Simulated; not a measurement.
Wanted: the native input for a run.

| Item | Value |
| --- | --- |
| Task | single point |
| Functional | PBE |
| Potentials or basis | built-in PAW |
| Cutoff | 420 eV (not typed: the program's choice for these potentials) |
| k mesh | 9 × 9 × 9 |
| Occupations | gaussian, width 0.05 eV |
| Spin | no spin polarisation |

BPO4:

```
CELL_PARAMETERS angstrom
-2.16600 2.16600 3.32000
2.16600 -2.16600 3.32000
2.16600 2.16600 -3.32000
ATOMIC_POSITIONS crystal
P 0.00000 0.00000 0.00000
O 0.00700 0.60900 0.87800
O 0.87100 0.99300 0.60200
O 0.73100 0.12900 0.12200
O 0.39100 0.26900 0.39800
B 0.75000 0.25000 0.50000
```

The input as run:

input.yaml

```yaml
crystal:
  lattice:
    - [-2.166, 2.166, 3.32]
    - [2.166, -2.166, 3.32]
    - [2.166, 2.166, -3.32]
  atoms:
    - { symbol: P, position: [0.0, 0.0, 0.0] }
    - { symbol: O, position: [0.007, 0.609, 0.878] }
    - { symbol: O, position: [0.871, 0.993, 0.602] }
    - { symbol: O, position: [0.731, 0.129, 0.122] }
    - { symbol: O, position: [0.391, 0.269, 0.398] }
    - { symbol: B, position: [0.75, 0.25, 0.5] }
hamiltonian:
  xc: pbe
  pseudopotentials: { kind: paw }
kpoints:
  mp_grid: { grid: [9, 9, 9] }
scf:
  occupations: { method: gaussian, width: 0.05 }
output:
  forces: true
  stress: true
  eigenvalues: true
```

Potentials or basis: built-in PAW.

Launch:

```bash
$ dft run input.yaml --threads 2 --pin off --max-ram 5632MiB --backend cpu --events-out ev --progress --plain --runs-dir out
```

Results of the run:

| Item | Value |
| --- | --- |
| Pressure | 8.2 GPa |
| Largest force | 1.333 eV/Å |
| Band gap on the k mesh | 7.50 eV, indirect (least direct gap 7.72 eV) |

Caveat: odd divisions of the mesh miss points on the zone boundary, where band edges often lie, so the gap on the mesh can be too wide; the pressure holds a Pulay correction of +0.8 GPa for the finite cutoff; forces of over 1 eV/Å show positions far from the minimum, so gaps and moduli don't describe the material at rest.

Run time: 7.9 s on 2 threads of Arm Neoverse V1 (shared host), peak memory 0.41 GiB.
